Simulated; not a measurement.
## Telling polymorphs of ZnIn2S4 apart by 67Zn

Computed with an electronic-structure code: DFT, r2SCAN, plane waves and PAW, scalar-relativistic, 500 eV cutoff. Q(67Zn) = 122.0 mb, I = 5/2. The cells come from the Materials Project (computed, not necessarily observed phases), with the atoms as given. Calculated pressures reach 2 GPa in size and forces 0.2 eV/Å in them. Spin–orbit coupling is left out.

Question: A calculated 67Zn parameter set reads: |C_Q| = 27.3 MHz, η = 0.00. Which structure does it belong to?
A. Fd-3m, 14 atoms in the cell run; Zn site: 4 S at 2.41 Å
B. P6_3mc, 14 atoms in the cell run; Zn site: 4 S at 2.32–2.70 Å
C. P2/m, 14 atoms in the cell run; Zn site: 4 S at 2.33–2.38 Å
D. P-3m1, 14 atoms in the cell run; Zn site: 4 S at 2.33–2.59 Å

Answer: B. ZnIn2S4 in P6_3mc gives |C_Q| = 27.3 MHz, η = 0.00; there Zn has 4 S at 2.32–2.70 Å. ZnIn2S4 in Fd-3m gives no gradient; there Zn has 4 S at 2.41 Å. ZnIn2S4 in P-3m1 gives |C_Q| = 13.6 MHz, η = 0.00; there Zn has 4 S at 2.33–2.59 Å. ZnIn2S4 in P2/m gives |C_Q| = 6.22 MHz, η = 0.29; there Zn has 4 S at 2.33–2.38 Å.

In ZnIn2S4 (P-3m1), ZnIn2S4 (P6_3mc) small gradients can still move by 0.1 × 10²¹ V/m² or more with the k-mesh.

Time and hardware: 4 timed runs behind this (inputs of 14 atoms) took 38 s to 2 min of wall time each, on one thread of various AMD EPYC, Arm Neoverse and Intel Xeon processors. Launch command: `dft run input.yaml --threads 1 --pin off --max-ram 2560MiB --backend cpu --events-out ev --progress --plain --runs-dir out`. The hosts were shared, and the program was a development build.
